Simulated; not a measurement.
**AlP: single points about a listed cell**

A set of self-consistent runs on AlP under moves of single atoms, swapped elements, distortions that keep the symmetry, to map its energy surface near the listed cell.

Method: DFT PBEsol, scalar-relativistic, plane waves, PAW.

**1. The structure to begin with**

It takes space group P6_3mc (No. 186, hexagonal). The conventional cell has a = 3.863 Å, b = 3.863 Å, c = 6.341 Å, α = 90.00°, β = 90.00°, γ = 120.00°. Around Al (site symmetry 3m) lie 4 P at 2.37 to 2.38 Å. P (site symmetry 3m) has 4 Al at 2.37 to 2.38 Å as nearest neighbours.

Coordinates:

```
CELL_PARAMETERS angstrom
3.86348 0.00000 0.00000
-1.93174 3.34587 0.00000
0.00000 0.00000 6.34144
ATOMIC_POSITIONS crystal
Al 0.33333 0.66667 0.00007
Al 0.66667 0.33333 0.50007
P 0.33333 0.66667 0.37493
P 0.66667 0.33333 0.87493
```

The structure comes from the Materials Project (structure only).

**2. One atom moved**

The change: atom 4 (P) moved by 0.05 Å.

Contents of input.yaml:

```yaml
crystal:
  lattice:
    - [3.8634827889, 0.0, 0.0]
    - [-1.9317413945, 3.3458742423, 0.0]
    - [0.0, 0.0, 6.34144315]
  atoms:
    - { symbol: Al, position: [0.33333333, 0.66666667, 6.9e-05] }
    - { symbol: Al, position: [0.66666667, 0.33333333, 0.500069] }
    - { symbol: P, position: [0.33333333, 0.66666667, 0.374931] }
    - { symbol: P, position: [0.6597196823, 0.3395559189, 0.8735070339] }
basis:
  ecutwfc: 420
kpoints:
  mp_grid: { grid: [9, 9, 4] }
hamiltonian:
  xc: pbesol
scf:
  occupations: { method: gaussian, width: 0.02 }
output:
  forces: true
  stress: true
  eigenvalues: true
```

Launch:

```console
dft run input.yaml --threads 1 --pin off --max-ram 1331MiB --backend cpu --events-out ev --progress --plain --runs-dir out
```

Output, shortened:

```text
Warning: RAYON_NUM_THREADS=1 ignored (pool sized by the plan → 1); use --threads N
[...]
Pseudopotentials: kind: paw
Pseudopotential: Al, paw, valence charge 3, recommended cutoff 420 eV (normal), Al.paw
Pseudopotential: P, paw, valence charge 5, recommended cutoff 420 eV (normal), P.paw
Functional definition: PBEsol
[...]
Crystal: 4 atoms, lattice volume = 81.974 Å³
Basis set: ecut = 420 eV, 1617 PW (Γ), exchange–correlation on 54×54×90 points (8 copies of the dense FFT grid, shifted against one another)
Bands: 12, of which v1, the nominal top of the filled ones, is band 8 counted from 1 (7 counted from 0)
Symmetry: 1 space group operations
Space group: P1 (ITA 1), of the structure as read, at distance tolerance 4.3e-5 Å
k-points: 163 of 324 (time reversal used)
[...]
SCF iter   1: F=—  HF=-2531.453486 eV  |F-HF|=—  |Δ(HF+E_count)|=         —  Δρ=3.42e-3  dr2=1.72e-2  ethr=1.77e-3  ⟨swp⟩=7.8  Hψ=16458  notcnv=0
[...]
SCF iter   6: F=-2531.448511 eV  HF=-2531.448511 eV  |F-HF|=1.19e-8  |Δ(HF+E_count)|=   3.04e-7  Δρ=6.78e-6  dr2=2.80e-8  ethr=6.25e-10  ⟨swp⟩=5.0  Hψ=11629  notcnv=0
[...]
SCF converged after 6 iterations
Free energy (F): -2531.448511 eV
[...]
E sigma→0 (E₀):  -2531.448511 eV
Fermi energy:    5.971628 eV
[...]
--- Forces (eV/Å), atoms counted from 1 ---
  atom   1  Al    -0.37666429     0.20431915    -0.01827338
  atom   2  Al    -0.02216255     0.01192801    -0.05238313
  atom   3  P     -0.00078358     0.00042923    -0.02026242
  atom   4  P      0.39961530    -0.21667936     0.09088033
[...]
--- Stress (GPa, compression-positive) ---
        0.149090      -0.609484      -0.440956
       -0.609484      -0.507725       0.239482
       -0.440953       0.239485       0.050669
  P = ⅓ Tr σ = -0.1027 GPa (-1.027 kbar)
--- Band table (eV; the first three rows and the last of 163) ---
  k-point 0: bands = ["-6.5707", "-4.8858", "-0.6461", "4.0369", "4.1508", "4.8863", "5.0131", "5.0615", "7.3505", "8.1823", "9.1956", "9.2130"]
[...]
```

Wall time 8.2 s (1 thread of an x86-64 CPU, shared host); peak memory 0.49 GiB.

Sizes of the forces (eV/Å): Al1 0.43, Al2 0.06, P3 0.02, P4 0.46.

**3. One element swapped: P → As, first probe**

What differs from the listed cell: As takes all sites of P, and lengths are scaled by 1.032 as a first guess of the size; strain xx, yy, zz, yz, xz, xy = -0.1, -0.1, -0.1, +0.0, +0.0, +0.0 %.

Contents of input.yaml:

```yaml
crystal:
  lattice:
    - [3.9815418759, 0.0, 0.0]
    - [-1.990770938, 3.4481164108, 0.0]
    - [0.0, 0.0, 6.5352229672]
  atoms:
    - { symbol: Al, position: [0.33333333, 0.66666667, 6.9e-05] }
    - { symbol: Al, position: [0.66666667, 0.33333333, 0.500069] }
    - { symbol: As, position: [0.33333333, 0.66666667, 0.374931] }
    - { symbol: As, position: [0.66666667, 0.33333333, 0.874931] }
basis:
  ecutwfc: 420
kpoints:
  mp_grid: { grid: [6, 6, 4] }
hamiltonian:
  xc: pbesol
scf:
  occupations: { method: gaussian, width: 0.1 }
output:
  forces: true
  stress: true
  eigenvalues: true
```

Launch:

```console
dft run input.yaml --threads 1 --pin off --max-ram 1331MiB --backend cpu --events-out ev --progress --plain --runs-dir out
```

Output, shortened:

```text
Warning: RAYON_NUM_THREADS=1 ignored (pool sized by the plan → 1); use --threads N
[...]
Pseudopotentials: kind: paw
Pseudopotential: Al, paw, valence charge 3, recommended cutoff 420 eV (normal), Al.paw
Pseudopotential: As, paw, valence charge 15, recommended cutoff 420 eV (normal), As.paw
Functional definition: PBEsol
[...]
Crystal: 4 atoms, lattice volume = 89.721 Å³
Basis set: ecut = 420 eV, 1761 PW (Γ), exchange–correlation on 54×54×90 points (8 copies of the dense FFT grid, shifted against one another)
Bands: 22, of which v1, the nominal top of the filled ones, is band 18 counted from 1 (17 counted from 0)
Symmetry: 12 space group operations
Space group: P63mc (ITA 186), of the structure as read, at distance tolerance 4.5e-5 Å
k-points: 21 of 144 (time reversal used)
[...]
SCF iter   1: F=—  HF=-10676.852020 eV  |F-HF|=—  |Δ(HF+E_count)|=         —  Δρ=2.30e-3  dr2=7.92e-3  ethr=1.77e-3  ⟨swp⟩=5.9  Hψ=2149  notcnv=0
[...]
SCF iter   6: F=-10676.849342 eV  HF=-10676.849342 eV  |F-HF|=1.08e-7  |Δ(HF+E_count)|=   2.05e-7  Δρ=7.13e-6  dr2=5.54e-8  ethr=2.78e-10  ⟨swp⟩=5.9  Hψ=2100  notcnv=0
[...]
SCF converged after 6 iterations
Free energy (F): -10676.849342 eV
[...]
E sigma→0 (E₀):  -10676.849342 eV
Fermi energy:    7.315354 eV
[...]
--- Forces (eV/Å), atoms counted from 1 ---
  atom   1  Al     0.00000000     0.00000000     0.00996097
  atom   2  Al     0.00000000    -0.00000000     0.00996097
  atom   3  As    -0.00000000     0.00000000    -0.00994948
  atom   4  As    -0.00000000    -0.00000000    -0.00994948
[...]
--- Stress (GPa, compression-positive) ---
        1.365459       0.000000      -0.000000
       -0.000000       1.365459       0.000000
       -0.000000       0.000000       1.345120
  P = ⅓ Tr σ = 1.3587 GPa (13.587 kbar)
--- Band table (eV; the first three rows and the last of 21) ---
[... band rows left out ...]
[...]
```

It took 1.7 s on 1 thread of an x86-64 CPU, shared host; peak memory 0.34 GiB.

**4. One element swapped: P → As**

input.yaml, as its differences from that of step 3:

```diff
@@ -13,3 +13,3 @@
 kpoints:
-  mp_grid: { grid: [6, 6, 4] }
+  mp_grid: { grid: [9, 9, 4] }
 hamiltonian:
@@ -17,3 +17,3 @@
 scf:
-  occupations: { method: gaussian, width: 0.1 }
+  occupations: { method: gaussian, width: 0.02 }
 output:
```

Launch:

```console
dft run input.yaml --threads 1 --pin off --max-ram 1331MiB --backend cpu --events-out ev --progress --plain --runs-dir out
```

Output, shortened:

```text
Warning: RAYON_NUM_THREADS=1 ignored (pool sized by the plan → 1); use --threads N
[...]
Pseudopotentials: kind: paw
Pseudopotential: Al, paw, valence charge 3, recommended cutoff 420 eV (normal), Al.paw
Pseudopotential: As, paw, valence charge 15, recommended cutoff 420 eV (normal), As.paw
Functional definition: PBEsol
[...]
Crystal: 4 atoms, lattice volume = 89.721 Å³
Basis set: ecut = 420 eV, 1761 PW (Γ), exchange–correlation on 54×54×90 points (8 copies of the dense FFT grid, shifted against one another)
Bands: 22, of which v1, the nominal top of the filled ones, is band 18 counted from 1 (17 counted from 0)
Symmetry: 12 space group operations
Space group: P63mc (ITA 186), of the structure as read, at distance tolerance 4.5e-5 Å
k-points: 36 of 324 (time reversal used)
[...]
SCF iter   1: F=—  HF=-10676.865233 eV  |F-HF|=—  |Δ(HF+E_count)|=         —  Δρ=2.43e-3  dr2=9.00e-3  ethr=1.77e-3  ⟨swp⟩=6.3  Hψ=3934  notcnv=0
[...]
SCF iter   6: F=-10676.862279 eV  HF=-10676.862279 eV  |F-HF|=1.10e-7  |Δ(HF+E_count)|=   8.52e-8  Δρ=7.42e-6  dr2=6.09e-8  ethr=2.78e-10  ⟨swp⟩=5.9  Hψ=3584  notcnv=0
[...]
SCF converged after 6 iterations
Free energy (F): -10676.862279 eV
[...]
E sigma→0 (E₀):  -10676.862279 eV
Fermi energy:    7.332662 eV
[...]
--- Forces (eV/Å), atoms counted from 1 ---
  atom   1  Al     0.00000000     0.00000000     0.01219792
  atom   2  Al     0.00000000    -0.00000000     0.01219792
  atom   3  As    -0.00000000     0.00000000    -0.01218513
  atom   4  As    -0.00000000    -0.00000000    -0.01218513
[...]
--- Stress (GPa, compression-positive) ---
        1.311619      -0.000000      -0.000000
       -0.000000       1.311619       0.000000
       -0.000000       0.000000       1.407157
  P = ⅓ Tr σ = 1.3435 GPa (13.435 kbar)
--- Band table (eV; the first three rows and the last of 36) ---
[... band rows left out ...]
[...]
```

It took 2.8 s on 1 thread of an x86-64 CPU, shared host; peak memory 0.36 GiB.

**5. Substitution of an element, cell strained: P → As, first probe**

Against the listed cell: As takes all sites of P, and lengths are scaled by 1.032 as a first guess of the size; strain xx, yy, zz, yz, xz, xy = -3.8, -3.8, -3.8, +0.0, +0.0, +0.0 %.

Contents of input.yaml:

```yaml
crystal:
  lattice:
    - [3.8325643528, 0.0, 0.0]
    - [-1.9162821765, 3.3190980912, 0.0]
    - [0.0, 0.0, 6.2906942493]
  atoms:
    - { symbol: Al, position: [0.33333333, 0.66666667, 6.9e-05] }
    - { symbol: Al, position: [0.66666667, 0.33333333, 0.500069] }
    - { symbol: As, position: [0.33333333, 0.66666667, 0.374931] }
    - { symbol: As, position: [0.66666667, 0.33333333, 0.874931] }
basis:
  ecutwfc: 420
kpoints:
  mp_grid: { grid: [6, 6, 4] }
hamiltonian:
  xc: pbesol
scf:
  occupations: { method: gaussian, width: 0.1 }
output:
  forces: true
  stress: true
  eigenvalues: true
```

Launch:

```console
dft run input.yaml --threads 1 --pin off --max-ram 1331MiB --backend cpu --events-out ev --progress --plain --runs-dir out
```

Output, shortened:

```text
Warning: RAYON_NUM_THREADS=1 ignored (pool sized by the plan → 1); use --threads N
[...]
Pseudopotentials: kind: paw
Pseudopotential: Al, paw, valence charge 3, recommended cutoff 420 eV (normal), Al.paw
Pseudopotential: As, paw, valence charge 15, recommended cutoff 420 eV (normal), As.paw
Functional definition: PBEsol
[...]
Crystal: 4 atoms, lattice volume = 80.022 Å³
Basis set: ecut = 420 eV, 1545 PW (Γ), exchange–correlation on 54×54×90 points (8 copies of the dense FFT grid, shifted against one another)
Bands: 22, of which v1, the nominal top of the filled ones, is band 18 counted from 1 (17 counted from 0)
Symmetry: 12 space group operations
Space group: P63mc (ITA 186), of the structure as read, at distance tolerance 4.3e-5 Å
k-points: 21 of 144 (time reversal used)
[...]
SCF iter   1: F=—  HF=-10676.459308 eV  |F-HF|=—  |Δ(HF+E_count)|=         —  Δρ=2.09e-3  dr2=5.04e-3  ethr=1.77e-3  ⟨swp⟩=5.6  Hψ=2141  notcnv=0
[...]
SCF iter   6: F=-10676.457070 eV  HF=-10676.457070 eV  |F-HF|=2.49e-8  |Δ(HF+E_count)|=   2.04e-7  Δρ=5.06e-6  dr2=2.15e-8  ethr=2.78e-10  ⟨swp⟩=5.1  Hψ=2123  notcnv=0
[...]
SCF converged after 6 iterations
Free energy (F): -10676.457070 eV
[...]
E sigma→0 (E₀):  -10676.457070 eV
Fermi energy:    8.620775 eV
[...]
--- Forces (eV/Å), atoms counted from 1 ---
  atom   1  Al    -0.00000000     0.00000000     0.03297824
  atom   2  Al     0.00000000    -0.00000000     0.03297824
  atom   3  As     0.00000000    -0.00000000    -0.03297316
  atom   4  As     0.00000000    -0.00000000    -0.03297316
[...]
--- Stress (GPa, compression-positive) ---
       12.638910       0.000000      -0.000000
        0.000000      12.638910       0.000000
       -0.000000       0.000000      12.658218
  P = ⅓ Tr σ = 12.6453 GPa (126.453 kbar)
--- Band table (eV; the first three rows and the last of 21) ---
[... band rows left out ...]
[...]
```

Wall time 1.6 s (1 thread of an x86-64 CPU, shared host); peak memory 0.33 GiB.

(Part 1 of 2 ends here.)
